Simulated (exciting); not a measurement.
# BP (F-43m) in exciting: settings compared

Aim: see how the results for BP move with the level of theory and the settings. Levels: Xalpha+TS, XPBE. Tasks: band structure.

All numbers are computed with exciting sodium; they aren't measurements. Logs are shortened: lines on timing, memory, paths and dates and some standing lists are left out, and cuts for length are marked.

## 1. The structure

It takes space group F-43m (No. 216, cubic). Conventional cell: a = 4.538 Å, b = 4.538 Å, c = 4.538 Å, α = 90.00°, β = 90.00°, γ = 90.00°. P (site symmetry -43m) has 4 B at 1.97 Å as nearest neighbours. Around B (site symmetry -43m) lie 4 P at 1.97 Å.

## 2. Band structure, Xalpha+TS

input.xml

```xml
<input>
  <title>BP</title>
  <structure speciespath="./" tshift="false">
    <crystal scale="6.0638487579">
      <basevect>0.000000000000 0.707106781182 0.707106781182</basevect>
      <basevect>0.707106781182 0.000000000000 0.707106781182</basevect>
      <basevect>0.707106781182 0.707106781182 0.000000000000</basevect>
    </crystal>
    <species speciesfile="P.xml" rmt="2">
      <atom coord="0.750000000000 0.750000000000 0.750000000000"/>
    </species>
    <species speciesfile="B.xml" rmt="1.45">
      <atom coord="0.000000000000 0.000000000000 0.000000000000"/>
    </species>
  </structure>
  <groundstate do="fromscratch" ngridk="10 10 10" rgkmax="6" gmaxvr="14" lmaxapw="10" lmaxmat="10" lmaxvr="8" xctype="LDA_XALPHA" stype="Gaussian" swidth="0.00099958" nempty="10" ValenceRelativity="iora*" epsengy="1e-06" epspot="1e-06" maxscl="80" outputlevel="low"/>
  <properties>
    <bandstructure>
      <plot1d>
        <path steps="60">
          <point coord="0 0 0" label="G"/>
          <point coord="0.5 0 0.5" label="X"/>
          <point coord="0.5 0.25 0.75" label="W"/>
          <point coord="0.375 0.375 0.75" label="K"/>
          <point coord="0 0 0" label="G"/>
          <point coord="0.5 0.5 0.5" label="L"/>
          <point coord="0.625 0.25 0.625" label="U"/>
          <point coord="0.5 0.25 0.75" label="W"/>
          <point coord="0.5 0.5 0.5" label="L"/>
          <point coord="0.375 0.375 0.75" label="K" breakafter="true"/>
          <point coord="0.625 0.25 0.625" label="U"/>
          <point coord="0.5 0 0.5" label="X"/>
        </path>
      </plot1d>
    </bandstructure>
    <TSvdW/>
  </properties>
</input>
```

Potentials or basis: all-electron LAPW+lo, shipped species files, valence relativity iora*.

Command:

```
> OMP_NUM_THREADS=1 exciting_smp
```

INFO.OUT:

```text
================================================================================
EXCITING SODIUM started
[... 10 lines left out ...]

 Lattice vectors (cartesian) :
      0.0000000000      4.2877885768      4.2877885768
      4.2877885768      0.0000000000      4.2877885768
      4.2877885768      4.2877885768      0.0000000000

 Reciprocal lattice vectors (cartesian) :
     -0.7326836660      0.7326836660      0.7326836660
      0.7326836660     -0.7326836660      0.7326836660
      0.7326836660      0.7326836660     -0.7326836660

 Unit cell volume                           :     157.6631083318
 Brillouin zone volume                      :       1.5732926749

 Species :    1 (P)
     parameters loaded from                 :    P.xml
     name                                   :    phosphorus

     atomic positions (lattice) :
       1 :   0.75000000  0.75000000  0.75000000

 Species :    2 (B)
     parameters loaded from                 :    B.xml
     name                                   :    boron

     atomic positions (lattice) :
       1 :   0.00000000  0.00000000  0.00000000

 Total number of atoms per unit cell        :       2

 Spin treatment                             :    spin-unpolarised

 Number of Bravais lattice symmetries       :      48
 Number of crystal symmetries               :      24

 k-point grid                               :      10   10   10
 Total number of k-points                   :      73
 k-point set is reduced with crystal symmetries

 R^MT_min * |G+k|_max (rgkmax)              :       6.00000000

 G-vector grid sizes                        :      30    30    30
 Total number of G-vectors                  :    7391

 Total nuclear charge                       :     -20.00000000
 Total electronic charge                    :      20.00000000

 Number of empty states                     :      10
 Total number of valence states             :      15

 Exchange-correlation type                  :       4
     X-alpha approximation, J. C. Slater, Phys. Rev. 81, 385 (1951)

 Smearing scheme                            :    Gaussian
 Smearing width                             :       0.00099958

++++++++++++++++++++++++++++++++++++++++++++++++++++++++++++++++++++++++++++++++
+ Ending initialization                                                        +
++++++++++++++++++++++++++++++++++++++++++++++++++++++++++++++++++++++++++++++++

********************************************************************************
* Groundstate module started                                                   *
********************************************************************************
 Output level for this task is set to low

++++++++++++++++++++++++++++++++++++++++++++++++++++++++++++++++++++++++++++++++
[... 5 lines left out ...]
+ SCF iteration number :    1                                                  +
++++++++++++++++++++++++++++++++++++++++++++++++++++++++++++++++++++++++++++++++
 Total energy                               :      -364.02886935
 _______________________________________________________________
 Fermi energy                               :         0.34328568
 DOS at Fermi energy (states/Ha/cell)       :         0.00000000
 Electron charge: Core leakage              :         0.00192814

 Estimated fundamental gap                  :         0.07135073
        valence-band maximum at    1      0.0000  0.0000  0.0000
     conduction-band minimum at   35      0.4000  0.4000  0.0000

++++++++++++++++++++++++++++++++++++++++++++++++++++++++++++++++++++++++++++++++
+ SCF iteration number :    2                                                  +
++++++++++++++++++++++++++++++++++++++++++++++++++++++++++++++++++++++++++++++++
 Total energy                               :      -364.36305763
 _______________________________________________________________
 Fermi energy                               :         0.35253308
 DOS at Fermi energy (states/Ha/cell)       :         0.00000000
 Electron charge: Core leakage              :         0.00191954

 Estimated fundamental gap                  :         0.05777043
        valence-band maximum at    1      0.0000  0.0000  0.0000
     conduction-band minimum at   35      0.4000  0.4000  0.0000

 RMS change in effective potential (target) :  0.331791E-01  ( 0.100000E-05)
 Absolute change in total energy   (target) :  0.334188      ( 0.100000E-05)
 Charge distance                   (target) :  0.185574E-01  ( 0.100000E-04)

++++++++++++++++++++++++++++++++++++++++++++++++++++++++++++++++++++++++++++++++
+ SCF iteration number :    3                                                  +
++++++++++++++++++++++++++++++++++++++++++++++++++++++++++++++++++++++++++++++++
 Total energy                               :      -364.41507209
 _______________________________________________________________
 Fermi energy                               :         0.35785960
 DOS at Fermi energy (states/Ha/cell)       :         0.00000000
 Electron charge: Core leakage              :         0.00191674

 Estimated fundamental gap                  :         0.05033899
        valence-band maximum at    1      0.0000  0.0000  0.0000
     conduction-band minimum at   35      0.4000  0.4000  0.0000

 RMS change in effective potential (target) :  0.170106E-01  ( 0.100000E-05)
 Absolute change in total energy   (target) :  0.520145E-01  ( 0.100000E-05)
 Charge distance                   (target) :  0.896480E-02  ( 0.100000E-04)
[... 103 lines left out ...]
++++++++++++++++++++++++++++++++++++++++++++++++++++++++++++++++++++++++++++++++
+ SCF iteration number :   10                                                  +
++++++++++++++++++++++++++++++++++++++++++++++++++++++++++++++++++++++++++++++++
 Total energy                               :      -364.18523301
 _______________________________________________________________
 Fermi energy                               :         0.36539099
 DOS at Fermi energy (states/Ha/cell)       :         0.00000000
 Electron charge: Core leakage              :         0.00190592

 Estimated fundamental gap                  :         0.03991461
        valence-band maximum at    1      0.0000  0.0000  0.0000
     conduction-band minimum at   35      0.4000  0.4000  0.0000

 RMS change in effective potential (target) :  0.307371E-08  ( 0.100000E-05)
 Absolute change in total energy   (target) :  0.506123E-06  ( 0.100000E-05)
 Charge distance                   (target) :  0.826421E-08  ( 0.100000E-04)

++++++++++++++++++++++++++++++++++++++++++++++++++++++++++++++++++++++++++++++++
+ SCF iteration number :   11                                                  +
++++++++++++++++++++++++++++++++++++++++++++++++++++++++++++++++++++++++++++++++
 Total energy                               :      -364.18523296
 _______________________________________________________________
 Fermi energy                               :         0.36539099
 DOS at Fermi energy (states/Ha/cell)       :         0.00000000
 Electron charge: Core leakage              :         0.00190592

 Estimated fundamental gap                  :         0.03991461
        valence-band maximum at    1      0.0000  0.0000  0.0000
     conduction-band minimum at   35      0.4000  0.4000  0.0000

 RMS change in effective potential (target) :  0.257043E-09  ( 0.100000E-05)
 Absolute change in total energy   (target) :  0.525077E-07  ( 0.100000E-05)
 Charge distance                   (target) :  0.162766E-08  ( 0.100000E-04)

++++++++++++++++++++++++++++++++++++++++++++++++++++++++++++++++++++++++++++++++
| Convergency criteria checked for the last 2 iterations                       +
| Convergence targets achieved. Performing final SCF iteration                 +
++++++++++++++++++++++++++++++++++++++++++++++++++++++++++++++++++++++++++++++++
 Total energy                               :      -364.18523296
 _______________________________________________________________
 Fermi energy                               :         0.36539099
 DOS at Fermi energy (states/Ha/cell)       :         0.00000000
 Electron charge: Core leakage              :         0.00190592

 Estimated fundamental gap                  :         0.03991461
        valence-band maximum at    1      0.0000  0.0000  0.0000
     conduction-band minimum at   35      0.4000  0.4000  0.0000

++++++++++++++++++++++++++++++++++++++++++++++++++++++++++++++++++++++++++++++++
[... 9 lines left out ...]
| EXCITING SODIUM stopped                                                      =
================================================================================
```

Run time: 82 s. Hardware: 1 thread of Arm Neoverse V1, shared host; peak memory 0.12 GiB.

What came out:

```
Free energy                : -9909.9850 eV
Band gap on the k mesh     : 1.09 eV, indirect (least direct gap 3.33 eV)
Band gap along the path    : 1.09 eV, indirect (least direct gap 3.33 eV)
Dispersion energy per atom : -0.223 eV
```

Levels at the corners of the path, in eV from the valence-band top:
| point | band 2 | band 3 | band 4 | band 5 | band 6 | band 7 |
| --- | --- | --- | --- | --- | --- | --- |
| Γ | 0.00 | 0.00 | 0.00 | 3.33 | 3.33 | 3.33 |
| X | -8.53 | -4.14 | -4.14 | 1.19 | 1.43 | 11.95 |
| W | -7.96 | -5.76 | -5.56 | 5.15 | 6.56 | 7.12 |
| K | -8.10 | -6.32 | -3.52 | 1.98 | 5.83 | 9.61 |
| Γ | 0.00 | 0.00 | 0.00 | 3.33 | 3.33 | 3.33 |
| L | -9.08 | -1.76 | -1.76 | 3.72 | 4.60 | 4.60 |
| U | -8.10 | -6.32 | -3.52 | 1.98 | 5.83 | 9.61 |
| W | -7.96 | -5.76 | -5.56 | 5.15 | 6.56 | 7.12 |
| L | -9.08 | -1.76 | -1.76 | 3.72 | 4.60 | 4.60 |
| K | -8.10 | -6.32 | -3.52 | 1.98 | 5.83 | 9.61 |
| U | -8.10 | -6.32 | -3.52 | 1.98 | 5.83 | 9.61 |
| X | -8.53 | -4.14 | -4.14 | 1.19 | 1.43 | 11.95 |

Caveat: the dispersion energy is computed afterwards and isn't part of the total energy.

(Continued in part 2 of 2.)
